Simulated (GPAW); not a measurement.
# SnS (Cmcm) in GPAW: further runs

Runs on SnS. Level: PBE. Tasks: single point.

All numbers are computed with GPAW 26.7.0; they aren't measurements. Logs are shortened: lines on timing, memory, paths and dates and some standing lists are left out, and cuts for length are marked. The log counts tension as positive stress, the text compression.

### Step 1. The structure

The structure is orthorhombic, space group Cmcm (No. 63). The conventional cell has a = 4.148 Å, b = 11.480 Å, c = 4.177 Å, α = 90.00°, β = 90.00°, γ = 90.00°. Around Sn (site symmetry m2m) lie 5 S at 2.63 to 2.96 Å. S (site symmetry m2m) has 5 Sn at 2.63 to 2.96 Å as nearest neighbours.

Measurements of this composition are mostly on another form, of space group No. 62.

### Step 2. Single point, PBE

The input, run.py:

```python
from ase import Atoms
from ase.dft.bandgap import bandgap
from ase.io import write
from ase.units import GPa
from gpaw import GPAW, PW

atoms = Atoms(['Sn', 'Sn', 'S', 'S'],
              cell=[[2.074, -5.74, 0.0],
                    [2.074, 5.74, 0.0],
                    [0.0, 0.0, 4.177]],
              scaled_positions=[[0.12, 0.88, 0.75],
                                [0.88, 0.12, 0.25],
                                [0.349, 0.651, 0.75],
                                [0.651, 0.349, 0.25]],
              pbc=True)

calc = GPAW(mode=PW(450),
            xc='PBE',
            kpts={'size': (5, 5, 5), 'gamma': True},
            occupations={'name': 'fermi-dirac', 'width': 0.05},
            nbands=33,
            maxiter=120,
            txt='gpaw.txt')
atoms.calc = calc
energy = atoms.get_potential_energy()
forces = atoms.get_forces()
stress = atoms.get_stress()
calc.write('gs.gpw')
write('result.traj', atoms)
print(f'Energy: {energy:.6f} eV')
print('Forces (eV/A):')
print(forces.round(4))
print('Stress (GPa):', (stress / GPa).round(3))
print('Fermi level:', round(calc.get_fermi_level(), 4), 'eV')
print(f'Gap: {bandgap(calc)[0]:.4f} eV, direct: {bandgap(calc, direct=True)[0]:.4f} eV')
```

Potentials or basis: GPAW PAW data sets (gpaw-data 1.2.1), pw.

Run with:

```
OMP_NUM_THREADS=1 python run.py
```

gpaw.txt:

```text
__  _  _
 | _ |_)|_||  |
 |__||  | ||/\| - 26.7.0

Input parameters:
  mode=PW(ecut=450.00000000000006),
  kpts=MonkhorstPack(size=(5, 5, 5), gamma=True),
  maxiter=120,
  nbands=33,
  occupations=Occupations(name='fermi-dirac', width=0.05),
  xc=XC(name='PBE')

Diagonalizing LCAO Hamiltonian
Converting LCAO to pw mode

             Sn
           S

         S
       Sn

Atoms  # Å, Bohr magnetons
|   | symbol |        x |         y |        z |    initial magnetic moments |
|---|--------|----------|-----------|----------|-----------------------------|
| 0 |     Sn | 2.074000 |  4.362400 | 3.132750 | ( 0.0000,  0.0000,  0.0000) |
| 1 |     Sn | 2.074000 | -4.362400 | 1.044250 | ( 0.0000,  0.0000,  0.0000) |
| 2 |      S | 2.074000 |  1.733480 | 3.132750 | ( 0.0000,  0.0000,  0.0000) |
| 3 |      S | 2.074000 | -1.733480 | 1.044250 | ( 0.0000,  0.0000,  0.0000) |

Unit cell  # Å
| periodic |        x |         y |        z |  lengths |     angles |
|----------|----------|-----------|----------|----------|------------|
|      yes | 2.074000 | -5.740000 | 0.000000 | 6.103202 |  90.000000 |
|      yes | 2.074000 |  5.740000 | 0.000000 | 6.103202 |  90.000000 |
|      yes | 0.000000 |  0.000000 | 4.177000 | 4.177000 | 140.267987 |

Number of symmetries: 4
Symmetry operations  # r_c * U_cc + t_c -> r_c
|   | kind |            matrix            |
|---|------|------------------------------|
| 0 |  E   |  1, 0, 0,  0, 1, 0,  0, 0, 1 |
| 1 |  C2  |  0, 1, 0,  1, 0, 0,  0, 0,-1 |
| 2 |  σ   |  0,-1, 0, -1, 0, 0,  0, 0, 1 |
| 3 |  i   | -1, 0, 0,  0,-1, 0,  0, 0,-1 |

BZ-sampling:
  Number of BZ points: 125
  Number of IBZ points: 39

  Monkhorst-Pack size: [5, 5, 5]
  Monkhorst-Pack shift: [0, 0, 0]

K-points  # in reciprocal-cell coordinates
|     |                                coordinates |     weight |
|-----|--------------------------------------------|------------|
|   0 | (  0.00000000,   0.00000000,   0.00000000) | 0.00800000 |
|   1 | (  0.00000000,   0.00000000,   0.20000000) | 0.01600000 |
|   2 | (  0.00000000,   0.00000000,   0.40000000) | 0.01600000 |
|   3 | (  0.20000000,  -0.20000000,  -0.40000000) | 0.01600000 |
|   4 | (  0.20000000,  -0.20000000,  -0.20000000) | 0.01600000 |
|   5 | (  0.20000000,  -0.20000000,   0.00000000) | 0.01600000 |
|   6 | (  0.20000000,  -0.20000000,   0.20000000) | 0.01600000 |
|   7 | (  0.20000000,  -0.20000000,   0.40000000) | 0.01600000 |
|   8 | (  0.20000000,   0.00000000,  -0.40000000) | 0.03200000 |
|   9 | (  0.20000000,   0.00000000,  -0.20000000) | 0.03200000 |
| ... |                                            |            |
|  38 | (  0.40000000,   0.40000000,   0.40000000) | 0.03200000 |

Plane wave coefficients: 2171
Cutoff: 450.00000000000006 eV

Spin-components: 1 (collinear spins)
Bands:           33
Projectors:      22
Spin-degeneracy: 2
Datatype:        complex128

Parallelization:
  kpt:    1
  domain: 1
  band:   1

Density:
  Valence electrons: 40.0
  Components: 1
  Grid points: [30 30 21]
  Charge: 0.0  # |e|

Potential:
  Grid points: [30 30 21]

species:
  Sn:
    name:    Tin
    Z:       50.0
    valence: 14
    core:    36
    charge:  0.0  # [|e|]
    compensation charges:
      type: gauss
      rc: 0.38  # [Å]
      lmax: 2
    cutoffs:
      filter: 2.23  # [Å]
      core: 2.35  # [Å]
    projectors
    | kind |    occ | energy [eV] | rcut [Å] |
    |------|--------|-------------|----------|
    |   5s |  2.000 |     -10.538 |    1.201 |
    |   5p |  2.000 |      -3.696 |    1.270 |
    |   4d | 10.000 |     -25.845 |    1.185 |
    |    s |        |      16.674 |    1.201 |
    |    p |        |      23.515 |    1.270 |
    |    d |        |       1.367 |    1.185 |

    Using partial waves for Sn as LCAO basis

  S:
    name:    Sulfur
    Z:       16.0
    valence: 6
    core:    10
    charge:  0.0  # [|e|]
    compensation charges:
      type: gauss
      rc: 0.24  # [Å]
      lmax: 2
    cutoffs:
      filter: 1.77  # [Å]
      core: 1.66  # [Å]
    projectors
    | kind |    occ | energy [eV] | rcut [Å] |
    |------|--------|-------------|----------|
    |   3s |  2.000 |     -17.254 |    0.974 |
    |   3p |  4.000 |      -7.008 |    0.979 |
    |    s |        |       9.957 |    0.974 |
    |    p |        |      20.203 |    0.979 |
    |    d |        |       0.000 |    0.900 |

    Using partial waves for S as LCAO basis

Reference energy: -357736.626409  # eV

eigensolver:
  PPCG
  Converge bands: occupied
  niter=2

density mixing:
  MSR1-Mixer
  Pratt-step length: 0.05
  Maximum mixing coefficient: 0.75
  Old densities: 10
  SVD Regularization: 0.005
  Good broyden scale: 1.0
  Trust region scale: 1.0
  Backstep threshold: 4.0
  History deletion threshold: 6.0
  Fourier metric: weight=20.0, sigma=0.015

occupation numbers:
  Fermi-Dirac:
    width: 0.0500  # eV

poisson solver:
  ecut: 3600.0000000000005  # eV

xc functional:
  name: PBE with 2 nearest neighbor stencil

convergence criteria:
- Maximum [total energy] change in last 3 cyles: 0.0005 eV / valence electron
- Maximum integral of absolute [dens]ity change: 0.0001 electrons / valence electron
- Maximum integral of absolute [eigenst]ate change: 4e-08 eV^2 / valence electron
maximum number of iterations: 120

SCF iterations
|iter     | |      energy | eigst |  dens |
|---------|-|-------------|-------|-------|
|iter:   1| |  -18.573062 | -0.08 |       |
|iter:   2| |  -18.416661 | -1.94 | -1.21 |
|iter:   3| |  -17.907760 | -1.84 | -1.26 |
|iter:   4| |  -17.907390 | -2.98 | -1.82 |
|iter:   5| |  -17.906456c| -3.73 | -2.20 |
|iter:   6| |  -17.906544c| -4.54 | -2.56 |
|iter:   7| |  -17.906569c| -5.93 | -3.33 |
|iter:   8| |  -17.906571c| -7.19 | -3.91 |
|iter:   9| |  -17.906571c| -7.61c| -4.63c|

Converged in 9 steps
Energy contributions relative to reference atoms: (reference = -357736.626409)

Energy contributions:
  Kinetic:          18.831669
  Coulomb:         -20.435059
  Zero:              0.139702
  External:          0.000000
  Xc:              -16.442880
  Entropy:          -0.000005
  Spinorbit:         0.000000
  ----------------------------
  Free energy:     -17.906573
  Extrapolated:    -17.906571

dipole moment: (0.000006, -0.000000, 0.000006)  # |e|*Ang

Fermi level: 5.974
Eigenvalues  # (at kpt = [0.000, 0.000, 0.000])
| band index |      eig [eV] | occ [0-2] |
|------------|---------------|-----------|
|          0 |       -15.729 |     2.000 |
|        ... |               |           |
|         12 |        -0.252 |     2.000 |
|         13 |         0.010 |     2.000 |
|         14 |         1.137 |     2.000 |
|         15 |         2.121 |     2.000 |
|         16 |         2.553 |     2.000 |
|         17 |         3.395 |     2.000 |
|         18 |         3.864 |     2.000 |
|         19 |         5.037 |     2.000 |
|         20 |         9.431 |     0.000 |
|         21 |         9.472 |     0.000 |
|         22 |         9.649 |     0.000 |
|         23 |         9.964 |     0.000 |
|         24 |        10.703 |     0.000 |
|         25 |        11.294 |     0.000 |
|         26 |        11.321 |     0.000 |
|         27 |        11.929 |     0.000 |
|        ... |               |           |
|         32 |        15.516 |     0.000 |

Gap: 0.981 eV
Transition (v -> c):
  (s=0, k=33, n=19, [0.40, 0.20, 0.00]) -> (s=0, k=38, n=20, [0.40, 0.40, 0.40])
Direct/indirect transitions are different
Direct gap: 1.300 eV
Transition at: (s=0, k=13, n=19, [0.20, 0.20, 0.00])

Forces  # eV/Ang
|       x |        y |        z |
|---------|----------|----------|
| 0.00000 | -0.42759 |  0.00030 |  # Sn   0
| 0.00000 |  0.42759 | -0.00030 |  # Sn   1
| 0.00000 |  0.05561 |  0.00011 |  # S    2
| 0.00000 | -0.05561 | -0.00011 |  # S    3

Stress tensor  # eV/Ang^3
|        x |         y |         z |
|----------|-----------|-----------|
| 0.018573 |  0.000000 |  0.000000 |
| 0.000000 |  0.009937 | -0.000000 |
| 0.000000 | -0.000000 |  0.019048 |

# Writing to gs.gpw (mode='')
```

Wall time 61 s (1 thread of Arm Neoverse V1, shared host); peak memory 0.21 GiB.

Results:

| Item | Value |
| --- | --- |
| Free energy | -17.9066 eV |
| Pressure | -2.5 GPa |
| Largest force | 0.428 eV/Å |
| Band gap on the k mesh | 0.98 eV, indirect (least direct gap 1.30 eV) |

Forces on the atoms (eV/Å):
```
Sn   0.000 -0.428  0.000
Sn   0.000  0.428  0.000
S    0.000  0.056  0.000
S    0.000 -0.056  0.000
```

Stress tensor (GPa, compression positive):
```
-2.98  0.00  0.00
 0.00 -1.59  0.00
 0.00  0.00 -3.05
```

Caveat: the cutoff is short for stress and forces, so pressures can be off by a GPa or more; spin-orbit coupling is left out, which moves the levels of the heavy elements; an odd mesh through Γ misses points on the zone boundary, where band edges often lie; the cell was measured hot, at 905 K; the program warned that so skewed a cell can give wrong results.

### Step 3. Single point, PBE

Edit run.py of step 2 so:

```diff
@@ -18,3 +18,3 @@
             xc='PBE',
-            kpts={'size': (5, 5, 5), 'gamma': True},
+            kpts={'size': (6, 6, 5), 'gamma': True},
             occupations={'name': 'fermi-dirac', 'width': 0.05},
```

Potentials or basis: GPAW PAW data sets (gpaw-data 1.2.1), pw.

Run with:

```
OMP_NUM_THREADS=1 python run.py
```

It took 88 s on 1 thread of Arm Neoverse V1, shared host; peak memory 0.23 GiB.

The run converged. Its results:

```
Free energy            : -17.9076 eV
Pressure               : -2.5 GPa
Largest force          : 0.431 eV/Å
Band gap on the k mesh : 0.80 eV, indirect (least direct gap 1.24 eV)
```

Forces in eV/Å, atoms in the order of the input:
```
Sn   0.000 -0.431  0.000
Sn   0.000  0.431  0.000
S    0.000  0.050  0.000
S    0.000 -0.050  0.000
```

Stress tensor (GPa, compression positive):
```
-2.99  0.00  0.00
 0.00 -1.55  0.00
 0.00  0.00 -3.05
```

Levels at points of the mesh, in eV from the valence-band top:
```csv
k point,band 18,band 19,band 20,band 21,band 22,band 23
"(0.00, 0.00, 0.00)",-2.02,-1.54,-0.37,4.02,4.06,4.24
"(0.50, 0.00, 0.00)",-1.60,-0.62,0.00,1.61,1.66,1.70
"(0.50, 0.50, 0.00)",-1.77,-1.52,-0.44,0.80,3.53,4.18
```

Caveat: the cutoff is short for stress and forces, so pressures can be off by a GPa or more; spin-orbit coupling is left out, which moves the levels of the heavy elements; an odd mesh through Γ misses points on the zone boundary, where band edges often lie; the cell was measured hot, at 905 K; the program warned that so skewed a cell can give wrong results.
